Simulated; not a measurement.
## NbRh₃, space group Pm-3m: an equation of state with a fit, step by step

Program: the program's Python interface.

Run as a notebook:

**Cell 1**
```python
import warnings

import dft as az
from ase.eos import EquationOfState
from ase.units import GPa
import numpy as np

VECTORS = np.array([
    [3.865, 0.0, 0.0],
    [0.0, 3.865, 0.0],
    [0.0, 0.0, 3.865],
])
SITES = [
    ("Nb", (0.0, 0.0, 0.0)),
    ("Rh", (0.0, 0.5, 0.5)),
    ("Rh", (0.5, 0.0, 0.5)),
    ("Rh", (0.5, 0.5, 0.0)),
]
```

**Cell 2**
```python
def crystal_on(cell):
    crystal = az.Crystal(lattice=az.Lattice.of(cell))
    for symbol, position in SITES:
        crystal = crystal.atom(symbol, position)
    return crystal
```

**Cell 3**
```python
warnings.simplefilter("ignore", az.DeckWarning)
```

**Cell 4**
```python
# uniform scaling of the cell
volumes, energies = [], []
for scale in np.linspace(0.92, 1.08, 7):
    cell = VECTORS * scale ** (1 / 3)
    calc = crystal_on(cell).calculation()
    calc = calc.functional(az.Functional.PBESOL)
    calc = calc.basis(470)
    calc = calc.occupations("fermi_dirac", width=0.1)
    calc = calc.scf(tolerance=1e-08)
    calc = calc.kpoints(6, 6, 6)
    rep = calc.run().report
    volumes.append(abs(np.linalg.det(cell)) / len(SITES))
    energies.append(rep["free_energy_ev"] / len(SITES))
    print(f"V = {volumes[-1]:8.4f} A^3/atom  F = {energies[-1]:.5f} eV/atom")
```
Output:
```text
V =  13.2793 A^3/atom  F = -5878.41589 eV/atom
V =  13.6642 A^3/atom  F = -5878.45799 eV/atom
V =  14.0492 A^3/atom  F = -5878.47707 eV/atom
V =  14.4341 A^3/atom  F = -5878.47643 eV/atom
V =  14.8190 A^3/atom  F = -5878.45897 eV/atom
V =  15.2039 A^3/atom  F = -5878.42709 eV/atom
V =  15.5888 A^3/atom  F = -5878.38296 eV/atom
```

**Cell 5**
```python
eos = EquationOfState(volumes, energies, eos="birchmurnaghan")
v0, e0, bulk = eos.fit()
print(f"V0 = {v0:.4f} A^3/atom, E0 = {e0:.5f} eV/atom, B = {bulk / GPa:.1f} GPa")
eos.plot("eos.png")
```
Output:
```text
V0 = 14.2257 A^3/atom, E0 = -5878.47903 eV/atom, B = 281.3 GPa
<Axes: title={'center': 'birchmurnaghan: E: -5878.479 eV, V: 14.226 Å$^3$, B: 281.328 GPa'}, xlabel='volume [Å$^3$]', ylabel='energy [eV]'>
```

A third-order Birch-Murnaghan fit through the 7 points has its minimum at 14.23 Å³ an atom, 1.4 % below the typed cell, with a bulk modulus of 281 GPa and dB/dP = 4.8. From that minimum the energy rises by 63.1 meV an atom on the compressed side and 96.1 meV on the expanded side.

What to keep in mind:
- Total energies depend on the potentials; only differences at equal settings carry meaning.
- The mesh is modest for a metal, so energies can be off by several to tens of meV an atom and pressures by half a GPa or more; differences at equal mesh fare better.
- The structure is a deposited one; some such entries were measured under pressure or heat, so a shift against it needn't be the functional's error alone.
- It ran for 15 s on 1 thread of Arm Neoverse V2, with other jobs on the host, peak memory 0.41 GiB.

(Lines on the test bed's own set-up are left out of the output.)
